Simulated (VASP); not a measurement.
A run of VASP 6.6.1:

File INCAR:

```
PREC = Accurate
ENCUT = 520
EDIFF = 1E-7
ISMEAR = -1
SIGMA = 0.05
LREAL = F
LASPH = T
NELM = 120
ALGO = Normal
ISIF = 2
LWAVE = F
LCHARG = F
ISPIN = 2
MAGMOM = 0 1 1 1
LORBIT = 11
LMAXMIX = 4
GGA = PE
NBANDS = 34
```

KPOINTS

```
regular mesh
0
Gamma
  8 8 8
```

The input POSCAR:

```
Ni3Ge
1.0
    3.5303341067      0.0000000000      0.0000000000
    0.0000000000      3.5303341067      0.0000000000
    0.0000000000      0.0000000000      3.5303341067
Ge Ni
1 3
Direct
    0.0148160000      0.0061330000     -0.0041840000
    0.4906550000      0.4997770000      0.0035350000
   -0.0045840000      0.4970620000      0.5013130000
    0.4873970000      0.0024950000      0.4968110000
```

Potentials or basis: VASP PAW PBE potentials, release 64 (Ge_d, Ni).

Run with:

```console
$ cat potpaw_PBE.64/Ge_d/POTCAR potpaw_PBE.64/Ni/POTCAR > POTCAR
$ mpirun -np 1 vasp_std > vasp.out
```

Hardware: 1 thread of Intel(R) Xeon(R) Platinum 8488C (Sapphire Rapids), with other jobs on the host.

Problem. How long does it take, and how much memory?

Solution. Wall time 11 min on 1 thread of Intel(R) Xeon(R) Platinum 8488C (Sapphire Rapids), with other jobs on the host, peak memory 0.6 GiB. Counts: scf iterations 17, k points 260.
